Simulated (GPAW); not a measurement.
# AlP (F-43m) in GPAW: single point with LDA

Aim: the single point of AlP with LDA.

All numbers are computed with GPAW 26.7.0; they aren't measurements. Logs are shortened: lines on timing, memory, paths and dates and some standing lists are left out, and cuts for length are marked. The log counts tension as positive stress, the text compression.

## (1) The structure

The structure is cubic, space group F-43m (No. 216). The conventional cell has a = 5.451 Å, b = 5.451 Å, c = 5.451 Å, α = 90.00°, β = 90.00°, γ = 90.00°. P (site symmetry -43m) is surrounded by 4 Al at 2.36 Å. Al (site symmetry -43m) has 4 P at 2.36 Å as nearest neighbours.

## (2) Single point, LDA

run.py reads:

```python
import spglib
from ase import Atoms
from ase.dft.bandgap import bandgap
from ase.io import read, write
from ase.units import GPa
from gpaw import GPAW, PW

atoms = read('AlP.cif')
cell, positions, numbers = spglib.find_primitive(
    (atoms.cell[:], atoms.get_scaled_positions(), atoms.numbers), symprec=1e-4)
atoms = Atoms(numbers, cell=cell, scaled_positions=positions, pbc=True)

calc = GPAW(mode=PW(450),
            xc='LDA',
            kpts={'size': (7, 7, 7), 'gamma': True},
            occupations={'name': 'fermi-dirac', 'width': 0.05},
            nbands=11,
            maxiter=120,
            txt='gpaw.txt')
atoms.calc = calc
energy = atoms.get_potential_energy()
forces = atoms.get_forces()
stress = atoms.get_stress()
calc.write('gs.gpw')
write('result.traj', atoms)
print(f'Energy: {energy:.6f} eV')
print('Forces (eV/A):')
print(forces.round(4))
print('Stress (GPa):', (stress / GPa).round(3))
print('Fermi level:', round(calc.get_fermi_level(), 4), 'eV')
print(f'Gap: {bandgap(calc)[0]:.4f} eV, direct: {bandgap(calc, direct=True)[0]:.4f} eV')
```

AlP.cif reads:

```cif
data_AlP
_cell_length_a 5.45100000
_cell_length_b 5.45100000
_cell_length_c 5.45100000
_cell_angle_alpha 90.00000000
_cell_angle_beta 90.00000000
_cell_angle_gamma 90.00000000
_space_group_name_H-M_alt 'F-43m'
_space_group_name_Hall 'F -4 2 3'
_space_group_IT_number 216
loop_
_space_group_symop_operation_xyz
'x,y,z'
'y,-x,-z'
'-x,-y,z'
'-y,x,-z'
'x,-y,-z'
'y,x,z'
'-x,y,-z'
'-y,-x,z'
'z,x,y'
'-z,y,-x'
'z,-x,-y'
'-z,-y,x'
'-z,x,-y'
'z,y,x'
'-z,-x,y'
'z,-y,-x'
'y,z,x'
'-x,-z,y'
'-y,z,-x'
'x,-z,-y'
'-y,-z,x'
'x,z,y'
'y,-z,-x'
'-x,z,-y'
'x,y+1/2,z+1/2'
'y,-x+1/2,-z+1/2'
'-x,-y+1/2,z+1/2'
'-y,x+1/2,-z+1/2'
'x,-y+1/2,-z+1/2'
'y,x+1/2,z+1/2'
'-x,y+1/2,-z+1/2'
'-y,-x+1/2,z+1/2'
'z,x+1/2,y+1/2'
'-z,y+1/2,-x+1/2'
'z,-x+1/2,-y+1/2'
'-z,-y+1/2,x+1/2'
'-z,x+1/2,-y+1/2'
'z,y+1/2,x+1/2'
'-z,-x+1/2,y+1/2'
'z,-y+1/2,-x+1/2'
'y,z+1/2,x+1/2'
'-x,-z+1/2,y+1/2'
'-y,z+1/2,-x+1/2'
'x,-z+1/2,-y+1/2'
'-y,-z+1/2,x+1/2'
'x,z+1/2,y+1/2'
'y,-z+1/2,-x+1/2'
'-x,z+1/2,-y+1/2'
'x+1/2,y,z+1/2'
'y+1/2,-x,-z+1/2'
'-x+1/2,-y,z+1/2'
'-y+1/2,x,-z+1/2'
'x+1/2,-y,-z+1/2'
'y+1/2,x,z+1/2'
'-x+1/2,y,-z+1/2'
'-y+1/2,-x,z+1/2'
'z+1/2,x,y+1/2'
'-z+1/2,y,-x+1/2'
'z+1/2,-x,-y+1/2'
'-z+1/2,-y,x+1/2'
'-z+1/2,x,-y+1/2'
'z+1/2,y,x+1/2'
'-z+1/2,-x,y+1/2'
'z+1/2,-y,-x+1/2'
'y+1/2,z,x+1/2'
'-x+1/2,-z,y+1/2'
'-y+1/2,z,-x+1/2'
'x+1/2,-z,-y+1/2'
'-y+1/2,-z,x+1/2'
'x+1/2,z,y+1/2'
'y+1/2,-z,-x+1/2'
'-x+1/2,z,-y+1/2'
'x+1/2,y+1/2,z'
'y+1/2,-x+1/2,-z'
'-x+1/2,-y+1/2,z'
'-y+1/2,x+1/2,-z'
'x+1/2,-y+1/2,-z'
'y+1/2,x+1/2,z'
'-x+1/2,y+1/2,-z'
'-y+1/2,-x+1/2,z'
'z+1/2,x+1/2,y'
'-z+1/2,y+1/2,-x'
'z+1/2,-x+1/2,-y'
'-z+1/2,-y+1/2,x'
'-z+1/2,x+1/2,-y'
'z+1/2,y+1/2,x'
'-z+1/2,-x+1/2,y'
'z+1/2,-y+1/2,-x'
'y+1/2,z+1/2,x'
'-x+1/2,-z+1/2,y'
'-y+1/2,z+1/2,-x'
'x+1/2,-z+1/2,-y'
'-y+1/2,-z+1/2,x'
'x+1/2,z+1/2,y'
'y+1/2,-z+1/2,-x'
'-x+1/2,z+1/2,-y'
loop_
_atom_site_label
_atom_site_type_symbol
_atom_site_symmetry_multiplicity
_atom_site_Wyckoff_symbol
_atom_site_fract_x
_atom_site_fract_y
_atom_site_fract_z
_atom_site_occupancy
P1 P 4 c 0.2500000000 0.2500000000 0.2500000000 1
Al1 Al 4 a 0.0000000000 0.0000000000 0.0000000000 1
```

Potentials or basis: the program's PAW data sets (release 1.2.1) made for this functional, pw.

On the command line:

```sh
$ OMP_NUM_THREADS=1 python run.py
```

gpaw.txt:

```text
__  _  _
 | _ |_)|_||  |
 |__||  | ||/\| - 26.7.0

Input parameters:
  mode=PW(ecut=450.00000000000006),
  kpts=MonkhorstPack(size=(7, 7, 7), gamma=True),
  maxiter=120,
  nbands=11,
  occupations=Occupations(name='fermi-dirac', width=0.05),
  xc=XC(name='LDA')

Diagonalizing LCAO Hamiltonian
Converting LCAO to pw mode

           P

       Al

Atoms  # Å, Bohr magnetons
|   | symbol |        x |        y |        z |    initial magnetic moments |
|---|--------|----------|----------|----------|-----------------------------|
| 0 |      P | 1.362750 | 1.362750 | 1.362750 | ( 0.0000,  0.0000,  0.0000) |
| 1 |     Al | 0.000000 | 0.000000 | 0.000000 | ( 0.0000,  0.0000,  0.0000) |

Unit cell  # Å
| periodic |        x |        y |        z |  lengths |    angles |
|----------|----------|----------|----------|----------|-----------|
|      yes | 0.000000 | 2.725500 | 2.725500 | 3.854439 | 60.000000 |
|      yes | 2.725500 | 0.000000 | 2.725500 | 3.854439 | 60.000000 |
|      yes | 2.725500 | 2.725500 | 0.000000 | 3.854439 | 60.000000 |

Number of symmetries: 24
Symmetry operations  # r_c * U_cc + t_c -> r_c
|    | kind |            matrix            |
|----|------|------------------------------|
|  0 |  E   |  1, 0, 0,  0, 1, 0,  0, 0, 1 |
|  1 |  σ   |  1, 0, 0,  0, 0, 1,  0, 1, 0 |
|  2 |  σ   |  1, 0,-1,  0, 1,-1,  0, 0,-1 |
|  3 |  C3  |  1, 0,-1,  0, 0,-1,  0, 1,-1 |
|  4 |  C3  |  1,-1, 0,  0,-1, 1,  0,-1, 0 |
|  5 |  σ   |  1,-1, 0,  0,-1, 0,  0,-1, 1 |
|  6 |  σ   |  0, 1, 0,  1, 0, 0,  0, 0, 1 |
|  7 |  C3  |  0, 1, 0,  0, 0, 1,  1, 0, 0 |
|  8 |  C2  |  0, 1,-1,  1, 0,-1,  0, 0,-1 |
|  9 |  S4  |  0, 1,-1,  0, 0,-1,  1, 0,-1 |
| 10 |  C3  |  0, 0, 1,  1, 0, 0,  0, 1, 0 |
| 11 |  σ   |  0, 0, 1,  0, 1, 0,  1, 0, 0 |
| 12 |  S4  |  0, 0,-1,  1, 0,-1,  0, 1,-1 |
| 13 |  C3  |  0, 0,-1,  0, 1,-1,  1, 0,-1 |
| 14 |  S4  |  0,-1, 1,  1,-1, 0,  0,-1, 0 |
| 15 |  C2  |  0,-1, 1,  0,-1, 0,  1,-1, 0 |
| 16 |  C3  |  0,-1, 0,  1,-1, 0,  0,-1, 1 |
| 17 |  S4  |  0,-1, 0,  0,-1, 1,  1,-1, 0 |
| 18 |  S4  | -1, 1, 0, -1, 0, 1, -1, 0, 0 |
| 19 |  C3  | -1, 1, 0, -1, 0, 0, -1, 0, 1 |
| 20 |  C3  | -1, 0, 1, -1, 1, 0, -1, 0, 0 |
| 21 |  S4  | -1, 0, 1, -1, 0, 0, -1, 1, 0 |
| 22 |  σ   | -1, 0, 0, -1, 1, 0, -1, 0, 1 |
| 23 |  C2  | -1, 0, 0, -1, 0, 1, -1, 1, 0 |

BZ-sampling:
  Number of BZ points: 343
  Number of IBZ points: 20

  Monkhorst-Pack size: [7, 7, 7]
  Monkhorst-Pack shift: [0, 0, 0]

K-points  # in reciprocal-cell coordinates
|     |                                coordinates |     weight |
|-----|--------------------------------------------|------------|
|   0 | (  0.00000000,   0.00000000,   0.00000000) | 0.00291545 |
|   1 | (  0.14285714,   0.14285714,   0.00000000) | 0.01749271 |
|   2 | (  0.14285714,   0.14285714,   0.14285714) | 0.02332362 |
|   3 | (  0.28571429,   0.14285714,   0.14285714) | 0.03498542 |
|   4 | (  0.28571429,   0.28571429,   0.00000000) | 0.01749271 |
|   5 | (  0.28571429,   0.28571429,   0.14285714) | 0.06997085 |
|   6 | (  0.28571429,   0.28571429,   0.28571429) | 0.02332362 |
|   7 | (  0.42857143,  -0.28571429,  -0.28571429) | 0.03498542 |
|   8 | (  0.42857143,   0.28571429,  -0.42857143) | 0.13994169 |
|   9 | (  0.42857143,   0.28571429,  -0.28571429) | 0.06997085 |
| ... |                                            |            |
|  19 | (  0.42857143,   0.42857143,   0.42857143) | 0.02332362 |

Plane wave coefficients: 893
Cutoff: 450.00000000000006 eV

Spin-components: 1 (collinear spins)
Bands:           11
Projectors:      10
Spin-degeneracy: 2
Datatype:        complex128

Parallelization:
  kpt:    1
  domain: 1
  band:   1

Density:
  Valence electrons: 8.0
  Components: 1
  Grid points: [20 20 20]
  Charge: 0.0  # |e|

Potential:
  Grid points: [20 20 20]

species:
  P:
    name:    Phosphorus
    Z:       15.0
    valence: 5
    core:    10
    charge:  0.0  # [|e|]
    compensation charges:
      type: gauss
      rc: 0.30  # [Å]
      lmax: 2
    cutoffs:
      filter: 1.69  # [Å]
      core: 1.81  # [Å]
    projectors
    | kind |    occ | energy [eV] | rcut [Å] |
    |------|--------|-------------|----------|
    |   3s |  2.000 |     -14.015 |    0.953 |
    |   3p |  3.000 |      -5.596 |    0.953 |
    |    s |        |      13.197 |    0.953 |
    |    p |        |      21.615 |    0.953 |
    |    d |        |       0.000 |    0.953 |

    Using partial waves for P as LCAO basis

  Al:
    name:    Aluminium
    Z:       13.0
    valence: 3
    core:    10
    charge:  0.0  # [|e|]
    compensation charges:
      type: gauss
      rc: 0.34  # [Å]
      lmax: 2
    cutoffs:
      filter: 1.91  # [Å]
      core: 2.36  # [Å]
    projectors
    | kind |    occ | energy [eV] | rcut [Å] |
    |------|--------|-------------|----------|
    |   3s |  2.000 |      -7.830 |    1.085 |
    |   3p |  1.000 |      -2.783 |    1.085 |
    |    s |        |      19.382 |    1.085 |
    |    p |        |      24.428 |    1.085 |
    |    d |        |       0.000 |    1.085 |

    Using partial waves for Al as LCAO basis

Reference energy: -15851.027115  # eV

eigensolver:
  PPCG
  Converge bands: occupied
  niter=2

density mixing:
  MSR1-Mixer
  Pratt-step length: 0.05
  Maximum mixing coefficient: 0.75
  Old densities: 10
  SVD Regularization: 0.005
  Good broyden scale: 1.0
  Trust region scale: 1.0
  Backstep threshold: 4.0
  History deletion threshold: 6.0
  Fourier metric: weight=20.0, sigma=0.015

occupation numbers:
  Fermi-Dirac:
    width: 0.0500  # eV

poisson solver:
  ecut: 3600.0000000000005  # eV

xc functional:
  name: None

convergence criteria:
- Maximum [total energy] change in last 3 cyles: 0.0005 eV / valence electron
- Maximum integral of absolute [dens]ity change: 0.0001 electrons / valence electron
- Maximum integral of absolute [eigenst]ate change: 4e-08 eV^2 / valence electron
maximum number of iterations: 120

SCF iterations
|iter     | |      energy | eigst |  dens |
|---------|-|-------------|-------|-------|
|iter:   1| |  -11.703043 | -0.20 |       |
|iter:   2| |  -11.648422 | -2.31 | -0.77 |
|iter:   3| |  -11.388650 | -1.77 | -0.81 |
|iter:   4| |  -11.386513 | -3.37 | -1.51 |
|iter:   5| |  -11.386482c| -4.50 | -2.11 |
|iter:   6| |  -11.386493c| -5.94 | -2.75 |
|iter:   7| |  -11.386493c| -7.48c| -3.70 |
|iter:   8| |  -11.386493c| -7.66c| -4.17c|

Converged in 8 steps
Energy contributions relative to reference atoms: (reference = -15851.027115)

Energy contributions:
  Kinetic:          15.124868
  Coulomb:         -13.307080
  Zero:             -0.018298
  External:          0.000000
  Xc:              -13.185982
  Entropy:          -0.000000
  Spinorbit:         0.000000
  ----------------------------
  Free energy:     -11.386493
  Extrapolated:    -11.386493

dipole moment: (-12.317928, -12.317928, -12.317928)  # |e|*Ang

Fermi level: 4.891
Eigenvalues  # (at kpt = [0.000, 0.000, 0.000])
| band index |      eig [eV] | occ [0-2] |
|------------|---------------|-----------|
|          0 |        -7.422 |     2.000 |
|          1 |         4.122 |     2.000 |
|          2 |         4.122 |     2.000 |
|          3 |         4.122 |     2.000 |
|          4 |         7.277 |     0.000 |
|          5 |         8.601 |     0.000 |
|          6 |         8.601 |     0.000 |
|          7 |         8.601 |     0.000 |
|          8 |        12.914 |     0.000 |
|          9 |        12.915 |     0.000 |
|         10 |        14.158 |     0.000 |

Gap: 1.566 eV
Transition (v -> c):
  (s=0, k=0, n=3, [0.00, 0.00, 0.00]) -> (s=0, k=16, n=4, [0.43, 0.43, 0.00])
Direct/indirect transitions are different
Direct gap: 3.155 eV
Transition at: (s=0, k=0, n=3, [0.00, 0.00, 0.00])

Forces  # eV/Ang
|       x |       y |        z |
|---------|---------|----------|
| 0.00000 | 0.00000 | -0.00000 |  # P    0
| 0.00000 | 0.00000 | -0.00000 |  # Al   1

Stress tensor  # eV/Ang^3
|         x |         y |         z |
|-----------|-----------|-----------|
|  0.004119 | -0.000000 | -0.000000 |
| -0.000000 |  0.004119 | -0.000000 |
| -0.000000 | -0.000000 |  0.004119 |

# Writing to gs.gpw (mode='')
```

It took 4.2 s on 1 thread of AMD EPYC 7B13 (Zen 3), shared host; peak memory 0.13 GiB.

What came out:

| Quantity | Value |
| --- | --- |
| Free energy | -11.3865 eV |
| Pressure | -0.7 GPa |
| Band gap on the k mesh | 1.57 eV, indirect (least direct gap 3.16 eV) |

Caveat: the cutoff is short for stress and forces, so pressures can be off by a GPa or more; an odd mesh through Γ misses points on the zone boundary, where band edges often lie.

## (3) How close it comes

Step 2. The gap isn't set beside the deposited one, since this odd mesh misses points on the zone boundary.
